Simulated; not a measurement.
## AgAu: phonons with PBEsol

AgAu:

```
Au Ag
1.0
     2.93517    0.00000    0.00000
    -1.46758    2.54193    0.00000
     0.00000    0.00000    4.69691
Au Ag
1 1
Cartesian
  1.4676 0.8473 0.0000
  0.0000 0.0000 2.3485
```

The cell comes from a database or a generator and needn't be the stable form of this composition.

| Property | Result |
| --- | --- |
| Program | unnamed code |
| Task | phonons |
| Functional | PBEsol |
| Potentials or basis | built-in PAW |
| Cutoff | 420 eV (not typed: the program's choice for these potentials) |
| k mesh | 10 × 10 × 6 |
| Occupations | fermi-dirac, width 0.05 eV |
| Spin | no spin polarisation |
| q mesh | 2 × 2 × 2 |
| Path | [["G", "M", "K", "G", "A", "L", "H", "A"], ["L", "M"], ["K", "H"]] |
| Points for each segment of the path | 8 |

- Band gap on the k mesh: none (metal or under the smearing width)
- Highest phonon frequency: 157 cm⁻¹

Levels at points of the mesh, in eV from the Fermi level:
```
             k point  band 15  band 16  band 17  band 18  band 19  band 20  band 21  band 22  band 23
  (0.00, 0.00, 0.00)    -4.06    -3.84    -3.84    -2.41    -2.41    -0.41     3.58    14.72    17.07
 (0.00, 0.00, -0.50)    -4.42    -4.39    -3.09    -3.09    -2.59    -2.59    11.14    11.83    14.74
 (0.00, -0.50, 0.00)    -3.58    -2.78    -2.19    -1.79     0.12     1.39     6.42     7.23     8.55
(0.00, -0.50, -0.50)    -2.82    -2.72    -2.42    -1.78     0.51     0.72     3.37     4.95    12.91
```

Phonon frequencies in cm⁻¹ (negative: imaginary):
| q point | frequencies |
| --- | --- |
| (0.000, 0.000, 0.000) | 0 0 0 59 59 157 |
| (0.000, 0.000, -0.500) | 37 37 48 48 94 127 |
| (0.000, -0.500, 0.000) | 51 65 94 113 122 140 |
| (0.000, -0.500, -0.500) | 56 74 81 85 143 147 |

Wall time 54 s on 2 threads of Intel(R) Xeon(R) 6975P-C (Granite Rapids), on a shared host, peak memory 0.64 GiB.

Caveat: the q mesh is small, so phonon branches between its points and thermal values are rough; some levels weren't fully converged. Spin-orbit coupling is left out, which matters for the levels of Au.
